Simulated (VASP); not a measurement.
# VO (R-3m) in VASP: reference runs, part 2 of 2

VASP 6.6.1. The steps go on from the part before.

### 3 Single point, PBE, collinear spin, ferromagnetic start (atoms moved at random, drawn with an rms of 0.05 Å)

Input file INCAR:

```
PREC     = Accurate       # precision mode
ENCUT    = 520            # plane-wave cutoff, eV
EDIFF    = 1E-7           # SCF threshold, eV
ISMEAR   = -1             # smearing method
SIGMA    = 0.05           # smearing width, eV
LREAL    = F              # projectors in reciprocal space
LASPH    = T              # aspherical terms in the spheres
NELM     = 100            # most SCF steps
ALGO     = Normal         # electronic algorithm
ISIF     = 2              # what is computed and relaxed
LWAVE    = F              # write WAVECAR
LCHARG   = F              # write CHGCAR
ISPIN    = 2              # spin polarisation
MAGMOM   = 2 0            # initial moments
LORBIT   = 11             # projections on sites
LMAXMIX  = 4              # l up to which the mixer works
GGA      = PE             # functional
NBANDS   = 20             # bands
```

Input file KPOINTS:

```
Automatic mesh
0
Gamma
  10 10 10
```

Input file POSCAR:

```
VO
1.0
    1.5479019497      0.8936816073      2.5183270101
   -1.5479019497      0.8936816073      2.5183270101
    0.0000000000     -1.7873632147      2.5183270101
V O
1 1
Direct
    0.0072910000     -0.0075080000     -0.0084500000
    0.5097660000      0.4767060000      0.5192150000
```

Potentials or basis: VASP PAW PBE potentials, release 64 (V_sv, O).

The run is started by

```sh
cat potpaw_PBE.64/V_sv/POTCAR potpaw_PBE.64/O/POTCAR > POTCAR
mpirun -np 1 vasp_std > vasp.out
```

OUTCAR:

```text
PREC = Accurate
   ENCUT = 520
   EDIFF = 1E-7
   ISMEAR = -1
   LREAL = F
   LASPH = T
   NELM = 100
   ISIF = 2
   ISPIN = 2
   LORBIT = 11
   GGA = PE

 ion  position               nearest neighbor table
   1  0.007  0.992  0.992-   2 2.12   2 2.16   2 2.16   2 2.21   2 2.22   2 2.25
   2  0.510  0.477  0.519-   1 2.12   1 2.16   1 2.16   1 2.21   1 2.22   1 2.25

  LATTYP: Found a trigonal (rhomboedric) cell.
 ALAT       =     3.0881447814
 COS(alpha) =     0.4975167563

  Lattice vectors:

 A1 = (   1.5479019497,   0.8936816073,   2.5183270101)
 A2 = (  -1.5479019497,   0.8936816073,   2.5183270101)
 A3 = (   0.0000000000,  -1.7873632147,   2.5183270101)

Analysis of symmetry for initial positions (statically):
=====================================================================
 Subroutine PRICEL returns:
 Original cell was already a primitive cell.

 Routine SETGRP: Setting up the symmetry group for a
 trigonal (rhombohedral) supercell.

 Subroutine GETGRP returns: Found  1 space group operations
 (whereof  1 operations were pure point group operations)
 out of a pool of 12 trial point group operations.

The static configuration has the point symmetry C_1 .

Analysis of symmetry for dynamics (positions and initial velocities):
=====================================================================
 Subroutine PRICEL returns:
 Original cell was already a primitive cell.

 Routine SETGRP: Setting up the symmetry group for a
 trigonal (rhombohedral) supercell.

 Subroutine GETGRP returns: Found  1 space group operations
 (whereof  1 operations were pure point group operations)
 out of a pool of 12 trial point group operations.

The dynamic configuration has the point symmetry C_1 .

Analysis of structural, dynamic, and magnetic symmetry:
[... 177 lines left out ...]
  ---------------------------------------------------
  ext. energy  EPLUGINS =         0.00000000
  ---------------------------------------------------
  free energy    TOTEN  =       -16.80232976 eV

  energy without entropy =      -16.78313473  energy(sigma->0) =      -16.79273225

 E-fermi :   9.9160     XC(G=0): -12.3530

 val. band max:        9.9149610225   @ k =   0.0000  -0.3000  -0.4000
 cond. band min:       9.9163986516   @ k =   0.1000   0.1000   0.1000
 fundamental gap:      0.0014376291
 Fermi energy:         9.9160226851

 spin component 1

 k-point     1 :       0.0000    0.0000    0.0000
  band No.  band energies     occupation
      1     -55.6767      1.00000
      2     -29.4522      1.00000
      3     -29.4501      1.00000
      4     -29.4471      1.00000
      5     -11.6162      1.00000
      6       4.9021      1.00000
[... 909 lines left out ...]
     19      31.6062      0.00000
     20      32.6007      0.00000

 [... further k-points ...]

 spin component 2

 k-point     1 :       0.0000    0.0000    0.0000
  band No.  band energies     occupation
      1     -53.6218      1.00000
      2     -27.4212      1.00000
      3     -27.4144      1.00000
      4     -27.4106      1.00000
      5     -11.4369      1.00000
      6       5.0291      1.00000
[... 909 lines left out ...]
     19      32.7286      0.00000
     20      33.4364      0.00000

 [... further k-points ...]

------------------------ aborting loop because EDIFF is reached ----------------------------------------

  FORCE on cell =-STRESS in cart. coord.  units (eV):
  Direction    XX          YY          ZZ          XY          YZ          ZX
  --------------------------------------------------------------------------------------
  -------------------------------------------------------------------------------------
  Total       -1.0999772     -1.1463277     -1.0945275     -0.0519145     -0.0389037      0.0713661
  in kB      -84.3149549    -87.8677974    -83.8972275     -3.9793252     -2.9820277      5.4703245
  external PRESSURE =     -85.3599932 kB  Pullay stress =       0.0000000 kB

 VOLUME and BASIS-vectors are now :
 -----------------------------------------------------------------------------
  energy-cutoff  :      520.00
  volume of cell :       20.90
      direct lattice vectors                 reciprocal lattice vectors
     1.547901950  0.893681607  2.518327010     0.323017876  0.186494458  0.132363006
    -1.547901950  0.893681607  2.518327010    -0.323017876  0.186494458  0.132363006
     0.000000000 -1.787363215  2.518327010     0.000000000 -0.372988915  0.132363006

 POSITION                                       TOTAL-FORCE (eV/Angst)
 -----------------------------------------------------------------------------------
     -1.52499     -0.87877      5.01483         0.080557     -0.153177      0.097393
      0.05117     -0.04643      3.79181        -0.080557      0.153177     -0.097393
 -----------------------------------------------------------------------------------
    total drift:                                0.000265      0.000167      0.000078

  FREE ENERGIE OF THE ION-ELECTRON SYSTEM (eV)
  ---------------------------------------------------
  free  energy   TOTEN  =       -16.8023297608 eV

  energy  without entropy=      -16.7831347295  energy(sigma->0) =      -16.79273225

 total charge

# of ion       s       p       d       tot
------------------------------------------
    1        2.155   6.127   3.127  11.410
    2        1.543   3.468   0.000   5.010
--------------------------------------------------
tot          3.698   9.595   3.127  16.420

 magnetization (x)

# of ion       s       p       d       tot
------------------------------------------
    1        0.014   0.009   2.043   2.066
    2        0.001   0.055   0.000   0.056
--------------------------------------------------
tot          0.015   0.065   2.043   2.122
```

OSZICAR:

```text
N       E                     dE             d eps       ncg     rms          rms(c)
DAV:   1     0.166690162150E+03    0.16669E+03   -0.96134E+03 40416   0.103E+03
DAV:   2    -0.134887164874E+02   -0.18018E+03   -0.17167E+03 41900   0.328E+02
DAV:   3    -0.195197905519E+02   -0.60311E+01   -0.59838E+01 46140   0.635E+01
DAV:   4    -0.195490815797E+02   -0.29291E-01   -0.29288E-01 44204   0.480E+00
DAV:   5    -0.195492657181E+02   -0.18414E-03   -0.18414E-03 46260   0.379E-01    0.183E+01
DAV:   6    -0.173302242341E+02    0.22190E+01   -0.17169E+01 52252   0.360E+01    0.924E+00
DAV:   7    -0.167364177285E+02    0.59381E+00   -0.29062E+00 45148   0.174E+01    0.567E+00
DAV:   8    -0.167811698672E+02   -0.44752E-01   -0.23266E-01 43224   0.337E+00    0.239E+00
DAV:   9    -0.168056451680E+02   -0.24475E-01   -0.45473E-02 44444   0.209E+00    0.853E-01
DAV:  10    -0.168018158007E+02    0.38294E-02   -0.30526E-02 45780   0.181E+00    0.659E-01
DAV:  11    -0.168015591405E+02    0.25666E-03   -0.19695E-03 43208   0.389E-01    0.289E-01
DAV:  12    -0.168022414548E+02   -0.68231E-03   -0.15679E-03 43740   0.416E-01    0.156E-01
DAV:  13    -0.168022457393E+02   -0.42845E-05   -0.13145E-04 42844   0.110E-01    0.993E-02
DAV:  14    -0.168023247002E+02   -0.78961E-04   -0.43561E-05 45028   0.636E-02    0.293E-02
DAV:  15    -0.168023287082E+02   -0.40080E-05   -0.95496E-06 44932   0.276E-02    0.849E-03
DAV:  16    -0.168023294809E+02   -0.77273E-06   -0.95670E-07 43392   0.942E-03    0.183E-03
DAV:  17    -0.168023296836E+02   -0.20265E-06   -0.36908E-08 30292   0.164E-03    0.224E-03
DAV:  18    -0.168023297608E+02   -0.77221E-07   -0.47622E-08 21880   0.176E-03
   1 F= -.16802330E+02 E0= -.16792732E+02  d E =-.191950E-01  mag=     2.3163
```

stdout:

```text
POSCAR found type information on POSCAR V O
 POSCAR found :  2 types and       2 ions
 scaLAPACK will be used
 LDA part: xc-table for (Slater+PW92), standard interpolation
 POSCAR, INCAR and KPOINTS ok, starting setup
 FFT: planning ... GRIDC
 FFT: planning ... GRID_SOFT
 FFT: planning ... GRID
 WAVECAR not read
 entering main loop
```

Wall time 3.7 min (1 thread of Intel Xeon 6975P-C (Granite Rapids), shared host); peak memory 0.39 GiB.

What came out:

* Free energy: -16.8023 eV
* Pressure: -8.5 GPa
* Largest force: 0.199 eV/Å
* Band gap on the k mesh: none (metal or under the smearing width)
* Net moment: 2.32 μB per cell
* Site moments: V +2.07; O +0.06 μB
* Valence electrons inside the program's atomic spheres: V 11.41; O 5.01

Forces in eV/Å, atoms in the order of the input:
```
V    0.081 -0.153  0.097
O   -0.081  0.153 -0.097
```

Caveat: semilocal functionals often make such compounds metallic where correlation or magnetic order opens a gap, which also shifts bond lengths.
